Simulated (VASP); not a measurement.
# WS2 (R3m) in VASP: notebook

One crystal, WS2, is run at these levels: PBEsol; tasks: relaxation of cell and atoms.

Program: VASP 6.6.1. These are calculated values, not measurements. Logs are shortened: lines on timing, memory, paths and dates and some standing lists are left out, and cuts for length are marked.

**1. The structure**

Symmetry: R3m, No. 160, trigonal system. The conventional cell has a = 3.158 Å, b = 3.158 Å, c = 18.490 Å, α = 90.00°, β = 90.00°, γ = 120.00°. Around W (site symmetry 3m) lie 6 S at 2.39 to 2.42 Å. S (site symmetry 3m) has 3 W at 2.39 Å as nearest neighbours. Around S (site symmetry 3m) lie 3 W at 2.42 Å.

Measurements of this composition are mostly on another form, of space group No. 194.

**2. Relaxation of cell and atoms, PBEsol**

The input, INCAR:

```
PREC     = Accurate       # precision mode
ENCUT    = 520            # plane-wave cutoff, eV
EDIFF    = 1E-7           # SCF threshold, eV
ISMEAR   = 0              # smearing method
SIGMA    = 0.02           # smearing width, eV
LREAL    = F              # projectors in reciprocal space
LASPH    = T              # aspherical terms in the spheres
NELM     = 80             # most SCF steps
ALGO     = Normal         # electronic algorithm
ISIF     = 3              # what is computed and relaxed
LWAVE    = F              # write WAVECAR
LCHARG   = F              # write CHGCAR
GGA      = PS             # functional
IBRION   = 2              # ionic algorithm
NSW      = 80             # ionic steps
EDIFFG   = -0.002         # ionic threshold
KPAR     = 4
```

The input, KPOINTS:

```
Automatic mesh
0
Gamma
  12 12 12
```

The input, POSCAR:

```
WS2
1.0
    1.5790000000      0.9116360800      6.1633333300
   -1.5790000000      0.9116360800      6.1633333300
    0.0000000000     -1.8232721500      6.1633333300
W S
1 2
Direct
    0.0000000000      0.0000000000      0.0000000000
    0.2497000000      0.2497000000      0.2497000000
    0.4190000000      0.4190000000      0.4190000000
```

Potentials or basis: VASP PAW PBE potentials, release 64 (W_sv, S).

Run with:

```sh
> cat potpaw_PBE.64/W_sv/POTCAR potpaw_PBE.64/S/POTCAR > POTCAR
> mpirun -np 4 vasp_std > vasp.out
```

OUTCAR:

```text
PREC = Accurate
   ENCUT = 520
   EDIFF = 1E-7
   ISMEAR = 0
   LREAL = F
   LASPH = T
   NELM = 80
   ISIF = 3
   GGA = PS
   IBRION = 2
   NSW = 80
   EDIFFG = -0.002

 ion  position               nearest neighbor table
   1  0.000  0.000  0.000-   2 2.39   2 2.39   2 2.39   3 2.42   3 2.42   3 2.42
   2  0.250  0.250  0.250-   1 2.39   1 2.39   1 2.39
   3  0.419  0.419  0.419-   1 2.42   1 2.42   1 2.42

  LATTYP: Found a trigonal (rhomboedric) cell.
 ALAT       =     6.4273633069
 COS(alpha) =     0.8792940833

  Lattice vectors:

 A1 = (   1.5790000000,   0.9116360800,   6.1633333300)
 A2 = (  -1.5790000000,   0.9116360800,   6.1633333300)
 A3 = (   0.0000000000,  -1.8232721500,   6.1633333300)

Analysis of symmetry for initial positions (statically):
=====================================================================
 Subroutine PRICEL returns:
 Original cell was already a primitive cell.

 Routine SETGRP: Setting up the symmetry group for a
 trigonal (rhombohedral) supercell.

 Subroutine GETGRP returns: Found  6 space group operations
 (whereof  6 operations were pure point group operations)
 out of a pool of 12 trial point group operations.

The static configuration has the point symmetry C_3v.

Analysis of symmetry for dynamics (positions and initial velocities):
=====================================================================
 Subroutine PRICEL returns:
 Original cell was already a primitive cell.

 Routine SETGRP: Setting up the symmetry group for a
 trigonal (rhombohedral) supercell.

 Subroutine GETGRP returns: Found  6 space group operations
 (whereof  6 operations were pure point group operations)
 out of a pool of 12 trial point group operations.

The dynamic configuration has the point symmetry C_3v.

 Subroutine INISYM returns: Found  6 space group operations
 (whereof  6 operations are pure point group operations),
 and found     1 'primitive' translations

----------------------------------------------------------------------------------------

                                     Primitive cell

  volume of cell :      53.2317

  direct lattice vectors                    reciprocal lattice vectors
     1.579000000  0.911636080  6.163333330     0.316656111  0.182821491  0.054083288
    -1.579000000  0.911636080  6.163333330    -0.316656111  0.182821491  0.054083288
     0.000000000 -1.823272150  6.163333330     0.000000000 -0.365642982  0.054083288

  length of vectors
     6.427363307  6.427363307  6.427363306     0.369621147  0.369621147  0.369621147

  position of ions in fractional coordinates (direct lattice)
     0.000000000  0.000000000  0.000000000
     0.249700000  0.249700000  0.249700000
     0.419000000  0.419000000  0.419000000

  ion indices of the primitive-cell ions
   primitive index   ion index
                 1           1
                 2           2
                 3           3

----------------------------------------------------------------------------------------

 KPOINTS: Automatic mesh

Automatic generation of k-mesh.
 Grid dimensions read from file:
 generate k-points for:   12   12   12

 Generating k-lattice:

  Cartesian coordinates                     Fractional coordinates (reciprocal lattice)
     0.026388009  0.015235124  0.004506941     0.083333333  0.000000000  0.000000000
    -0.026388009  0.015235124  0.004506941     0.000000000  0.083333333  0.000000000
     0.000000000 -0.030470248  0.004506941     0.000000000  0.000000000  0.083333333

  Length of vectors
     0.030801762  0.030801762  0.030801762

  Shift w.r.t. Gamma in fractional coordinates (k-lattice)
     0.000000000  0.000000000  0.000000000

 Subroutine IBZKPT returns following result:
 ===========================================

 Found    189 irreducible k-points:

 Following reciprocal coordinates:
            Coordinates               Weight
  0.000000  0.000000  0.000000      1.000000
  0.083333  0.000000  0.000000      6.000000
  0.166667 -0.000000 -0.000000      6.000000
  0.250000 -0.000000  0.000000      6.000000
  0.333333 -0.000000  0.000000      6.000000
  0.416667 -0.000000  0.000000      6.000000
[... 16 lines left out ...]
  0.500000  0.166667  0.000000     12.000000
 -0.416667  0.166667 -0.000000     12.000000
 [... further k-points ...]
   k-points           NKPTS =    189   k-points in BZ     NKDIM =    189   number of bands    NBANDS=     17
   number of dos      NEDOS =    301   number of ions     NIONS =      3
   total plane-waves  NPLWV = 110592
   dimension x,y,z NGX =    48 NGY =   48 NGZ =   48
   dimension x,y,z NGXF=    96 NGYF=   96 NGZF=   96
   ions per type =               1   2
   NGX,Y,Z   is equivalent  to a cutoff of  12.42, 12.42, 12.42 a.u.
   NGXF,Y,Z  is equivalent  to a cutoff of  24.83, 24.83, 24.83 a.u.
 SYSTEM =  unknown system
   PREC   = accura    normal or accurate (medium, high low for compatibility)
   ISTART =      0    job   : 0-new  1-cont  2-samecut
   ICHARG =      2    charge: 1-file 2-atom 10-const
   ISPIN  =      1    spin polarized calculation?
   LNONCOLLINEAR =      F non collinear calculations
   LSORBIT =      F    spin-orbit coupling
   LASPH  =      T    aspherical Exc in radial PAW
   ENCUT  =  520.0 eV  38.22 Ry    6.18 a.u.  11.95 11.95 11.95*2*pi/ulx,y,z
   NELM   =     80;   NELMIN=  2; NELMDL= -5     # of ELM steps
   EDIFF  = 0.1E-06   stopping-criterion for ELM
   LREAL  =      F    real-space projection
   EDIFFG = -.2E-02   stopping-criterion for IOM
   NSW    =     80    number of steps for IOM
   IBRION =      2    ionic relax: 0-MD 1-quasi-New 2-CG
   NFREE  =      1    steps in history (QN), initial steepest desc. (CG)
   ISIF   =      3    stress and relaxation
   ISYM   =      2    0-nonsym 1-usesym 2-fastsym
   POTIM  = 0.5000    time-step for ionic-motion
   TEBEG  =    0.0;   TEEND  =   0.0 temperature during run
   PSTRESS=    0.0 pullay stress
   NELECT =      26.0000    total number of electrons
   NUPDOWN=      -1.0000    fix difference up-down
   EMIN   =  10.00;   EMAX   =-10.00  energy-range for DOS
   EFERMI =   0.00;   METHOD = LEGACY
   ISMEAR =     0;   SIGMA  =   0.02  broadening in eV -4-tet -1-fermi 0-gaus
   EFERMI_NEDOS =   21; number of points for ismear=-14 and -15
   IALGO  =     38    algorithm
   IMIX   =      4    mixing-type and parameters
     AMIX     =   0.40;   BMIX     =  1.00
     AMIX_MAG =   1.60;   BMIX_MAG =  1.00
  volume/ion in A,a.u.               =      17.74       119.74
  Fermi-wavevector in a.u.,A,eV,Ry     =   1.289266  2.436359 22.615687  1.662206
  Thomas-Fermi vector in A             =   2.421169
   LORBIT       =      0    0 simple, 1 ext, 2 COOP (PROOUT), +10 PAW based schemes
   GGA     = PS    functional components
   LHFCALC =     F    Hartree Fock is set to
   AEXX    =    0.0000 exact exchange contribution
   IVDW    =     0    specifies the selected vdW correction
   LEPSILON=     F    determine dielectric tensor
   LRPA    =     F    only Hartree local field effects (RPA)
 conjugate gradient relaxation of ions
 non-spin polarized calculation
 Gauss-broadening in eV      SIGMA  =   0.02
  energy-cutoff  :      520.00
  volume of cell :       53.23
 maximum number of plane-waves:      1450
   NGX = 23   NGY = 23   NGZ = 23

--------------------------------------- Ionic step        1  -------------------------------------------

 number of electron      26.0000001 magnetization

 Free energy of the ion-electron system (eV)
  ---------------------------------------------------
  ext. energy  EPLUGINS =         0.00000000
  ---------------------------------------------------
  free energy    TOTEN  =       -25.26331695 eV

  energy without entropy =      -25.26331695  energy(sigma->0) =      -25.26331695

------------------------ aborting loop because EDIFF is reached ----------------------------------------

  FORCE on cell =-STRESS in cart. coord.  units (eV):
  Direction    XX          YY          ZZ          XY          YZ          ZX
  --------------------------------------------------------------------------------------
  -------------------------------------------------------------------------------------
  Total       -0.2883621     -0.2883621      0.0711522      0.0000000      0.0000000      0.0000000
  in kB       -8.6791710     -8.6791710      2.1415510      0.0000000      0.0000000      0.0000000
  external PRESSURE =      -5.0722637 kB  Pullay stress =       0.0000000 kB
[... 92 lines left out ...]
  FREE ENERGIE OF THE ION-ELECTRON SYSTEM (eV)
  ---------------------------------------------------
  free  energy   TOTEN  =       -25.2696922234 eV

  energy  without entropy=      -25.2696922234  energy(sigma->0) =      -25.26969222

[... ionic steps 4 to 15 ...]

--------------------------------------- Ionic step       16  -------------------------------------------

 number of electron      25.9999999 magnetization

------------------------ aborting loop because EDIFF is reached ----------------------------------------

  FORCE on cell =-STRESS in cart. coord.  units (eV):
  Direction    XX          YY          ZZ          XY          YZ          ZX
  --------------------------------------------------------------------------------------
  -------------------------------------------------------------------------------------
  Total        0.0070592      0.0070592      0.0016714      0.0000000      0.0000000     -0.0000000
  in kB        0.2074326      0.2074326      0.0491142      0.0000000      0.0000000     -0.0000000
  external PRESSURE =       0.1546598 kB  Pullay stress =       0.0000000 kB
[... 59 lines left out ...]
  energy  without entropy=      -25.2728787294  energy(sigma->0) =      -25.27287873

--------------------------------------- Ionic step       18  -------------------------------------------

 number of electron      25.9999999 magnetization

 Free energy of the ion-electron system (eV)
  ---------------------------------------------------
  ext. energy  EPLUGINS =         0.00000000
  ---------------------------------------------------
  free energy    TOTEN  =       -25.27287955 eV

  energy without entropy =      -25.27287955  energy(sigma->0) =      -25.27287955

 E-fermi :   7.1261     XC(G=0): -10.9273

 val. band max:        6.9528496343   @ k =   0.5000   0.5000   0.5000
 cond. band min:       8.1023804857   @ k =  -0.1667   0.1667   0.0000
 fundamental gap:      1.1495308514
 Fermi energy:         7.1260899824

 k-point     1 :       0.0000    0.0000    0.0000
  band No.  band energies     occupation
      1     -67.4805      2.00000
      2     -31.7579      2.00000
      3     -31.5645      2.00000
      4     -31.5645      2.00000
      5      -8.5444      2.00000
      6      -6.6281      2.00000
[... 9 lines left out ...]
     16       9.6276      0.00000
     17       9.6276      0.00000
[... 443 lines left out ...]
      1     -67.4595      2.00000
      2     -31.9100      2.00000
      3     -31.7124      2.00000
      4     -31.6834      2.00000
      5      -6.0706      2.00000
      6      -5.8705      2.00000
[... 9 lines left out ...]
     16      10.1727      0.00000
     17      11.3918      0.00000

 [... further k-points ...]

------------------------ aborting loop because EDIFF is reached ----------------------------------------

  FORCE on cell =-STRESS in cart. coord.  units (eV):
  Direction    XX          YY          ZZ          XY          YZ          ZX
  --------------------------------------------------------------------------------------
  -------------------------------------------------------------------------------------
  Total       -0.0029274     -0.0029274      0.0007581      0.0000000      0.0000000     -0.0000000
  in kB       -0.0860127     -0.0860127      0.0222757      0.0000000      0.0000000     -0.0000000
  external PRESSURE =      -0.0499166 kB  Pullay stress =       0.0000000 kB
[... 18 lines left out ...]
  FREE ENERGIE OF THE ION-ELECTRON SYSTEM (eV)
  ---------------------------------------------------
  free  energy   TOTEN  =       -25.2728795549 eV

  energy  without entropy=      -25.2728795549  energy(sigma->0) =      -25.27287955

 reached required accuracy - stopping structural energy minimisation
```

Run time: 7.8 min. Hardware: 4 MPI ranks of Intel Xeon 6975P-C (Granite Rapids), shared host; peak memory 0.46 GiB.

Results:

```yaml
Free_energy: -25.2729 eV
Relaxed_volume: 18.18 Å³/atom
Relaxed_cell: a = 6.609 Å, b = 6.609 Å, c = 6.609 Å, α = 27.56°, β = 27.56°, γ = 27.56°
Space_group_after_relaxing_to_0.05_Å: R3m (No. 160)
Energy_gained_by_relaxing: 3.2 meV/atom
Ionic_steps: 18
Pressure_after_relaxing: 0.0 GPa
Band_gap_on_the_k_mesh: 1.15 eV, indirect (least direct gap 1.93 eV)
```

Step by step:
| step | energy change (eV) | largest force (eV/Å) | pressure (GPa) | volume (Å³) |
| --- | --- | --- | --- | --- |
| 1 | 0.0000 | 0.6015 | -0.51 | 53.23 |
| 2 | 0.0047 | 0.8377 | 1.11 | 52.80 |
| 3 | -0.0064 | 0.0167 | 0.14 | 53.04 |
| 4 | -0.0068 | 0.0933 | -0.17 | 53.14 |
| 5 | -0.0068 | 0.0944 | -0.17 | 53.14 |
| 6 | -0.0071 | 0.0634 | 0.09 | 53.12 |
| 7 | -0.0072 | 0.0547 | 0.36 | 53.10 |
| 8 | -0.0074 | 0.0531 | 0.34 | 53.17 |
| 9 | -0.0081 | 0.0477 | 0.28 | 53.39 |
| 10 | -0.0091 | 0.0363 | 0.17 | 53.84 |
| 11 | -0.0095 | 0.0341 | 0.03 | 54.74 |
| 12 | -0.0095 | 0.0329 | 0.07 | 54.52 |
| 13 | -0.0095 | 0.0728 | -0.17 | 54.56 |
| 14 | -0.0096 | 0.0059 | -0.02 | 54.53 |
| 15 | -0.0096 | 0.0126 | 0.05 | 54.52 |
| 16 | -0.0096 | 0.0035 | 0.02 | 54.52 |
| 17 | -0.0096 | 0.0039 | -0.02 | 54.53 |
| 18 | -0.0096 | 0.0014 | 0.00 | 54.53 |

Final structure:
```
W S
1.0
     1.57399    0.90874    6.35382
    -1.57399    0.90874    6.35382
     0.00000   -1.81748    6.35382
W S
1 2
Direct
  0.00067 0.00067 0.00067
  0.25178 0.25178 0.25178
  0.41625 0.41625 0.41625
```

Caveat: the PAW data sets were made with another functional, which shifts forces and pressure a little; spin-orbit coupling is left out, which moves the levels of the heavy elements. A k mesh can miss the band edges.

**3. Relaxation of cell and atoms, PBEsol**

This run uses another cell than the first one, of 18.18 Å³/atom, 1.024 times its volume.

INCAR is that of step 2.

KPOINTS is that of step 2.

The input, POSCAR:

```
WS2                                     
1.0
    1.5739876753      0.9087422130      6.3538225867
   -1.5739876753      0.9087422130      6.3538225867
   -0.0000000000     -1.8174844158      6.3538225866
  W               S             
     1     2
Direct
     0.0006711593004246    0.0006711593004246    0.0006711593004456
     0.2517833602497647    0.2517833602497647    0.2517833602497428
     0.4162454804498046    0.4162454804498046    0.4162454804498057
```

Potentials or basis: VASP PAW PBE potentials, release 64 (W_sv, S).

Run with:

```sh
> cat potpaw_PBE.64/W_sv/POTCAR potpaw_PBE.64/S/POTCAR > POTCAR
> mpirun -np 4 vasp_std > vasp.out
```

Run time: 76 s. Hardware: 4 MPI ranks of Intel Xeon 6975P-C (Granite Rapids), shared host; peak memory 0.45 GiB.

The run converged. Its results:

```
Free energy             : -25.2735 eV
Pressure after relaxing : 0.0 GPa
Band gap on the k mesh  : 1.15 eV, indirect (least direct gap 1.93 eV)
```

Final structure:
```cif
data_structure
_symmetry_space_group_name_H-M 'P 1'
_symmetry_Int_Tables_number 1
_cell_length_a 6.6087
_cell_length_b 6.6087
_cell_length_c 6.6087
_cell_angle_alpha 27.557
_cell_angle_beta 27.557
_cell_angle_gamma 27.557
_cell_volume 54.53
loop_
_atom_site_label
_atom_site_type_symbol
_atom_site_fract_x
_atom_site_fract_y
_atom_site_fract_z
_atom_site_occupancy
W1 W 0.00067 0.00067 0.00067 1
S1 S 0.25178 0.25178 0.25178 1
S2 S 0.41625 0.41625 0.41625 1
```

Levels at points of the mesh, in eV from the valence-band top:
```tsv
k point	band 11	band 12	band 13	band 14	band 15	band 16
(0.00, 0.00, 0.00)	-2.11	-1.66	-1.13	2.42	2.42	2.67
(0.50, 0.00, 0.00)	-2.51	-1.66	-1.58	2.49	2.76	3.74
(0.50, 0.50, 0.00)	-2.99	-1.79	-1.43	2.46	2.91	3.35
(0.50, 0.50, 0.50)	-2.09	-2.09	0.00	2.48	2.48	2.58
```

Caveat: the relaxation stopped at its first step, so nothing moved; the PAW data sets were made with another functional, which shifts forces and pressure a little; spin-orbit coupling is left out, which moves the levels of the heavy elements.
